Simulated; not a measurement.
**MnSe under changes of volume**

One of the cells (24.642 Å³/atom); the others are scaled copies at fixed shape and fractional positions:

```
Se Mn
1.0
     0.00000    2.91000    2.91000
     2.91000    0.00000    2.91000
     2.91000    2.91000    0.00000
Se Mn
1 1
Direct
  0.75000 0.75000 0.75000
  0.00000 0.00000 0.00000
```

```yaml
Program: an electronic-structure code
Functional: PBEsol
Potentials_or_basis: all-electron LAPW, scalar-relativistic
Cutoff: 309 eV (chosen from the basis error)
Basis_error_allowed: 0.0005 eV/atom
k_mesh: 8 × 8 × 8
Occupations: fermi-dirac, width 0.05 eV
Spin: collinear spin, ferromagnetic start
Starting_moments: "[0.0, 4.0] μB"
```

```tsv
volume (Å³/atom)	energy over the lowest point (meV/atom)	pressure (GPa)	moment (μB per cell)
23.164	10.79	2.4	4.71
23.656	4.65	1.5	4.79
24.149	0.86	0.7	4.84
24.642	0.00	-0.3	4.87
25.135	2.23	-1.2	4.90
25.628	?	?	?
26.121	13.22	-2.6	4.97
```

Question: What does the run at 25.628 Å³/atom give?

Answer: Energy over the lowest point 6.75 meV/atom; pressure -1.9 GPa; moment 4.94 μB per cell.

Worked out: A Birch-Murnaghan fit of order 3 (a polynomial in V^(-2/3)) to the other rows has its minimum at 24.53 Å³/atom with B0 = V·E''(V) = 43 GPa (rough, since the energies scatter). It gives 6.45 meV/atom at 25.628 Å³/atom, against the run's 6.75, and -dE/dV = -1.8 GPa, against -1.9. A parabola through the other rows of the moment, of slope 0.0539 μB per Å³/atom there, gives 4.94 μB, against the run's 4.94.

Energies are extrapolated to zero smearing.

Caveats: a cell with one magnetic atom can't hold antiferromagnetic order, which such compounds often take.

Time and hardware: 7 timed runs behind this (PBEsol single point; inputs of 2 atoms) needed 22 to 25 s of wall time each (median 24 s), on 2 threads of Arm Neoverse V2. Launch command: `dft run input.yaml --threads 2 --pin off --max-ram 6144MiB --backend cpu --events-out ev --progress --plain --runs-dir out`. The hosts were shared, and the program was a development build.
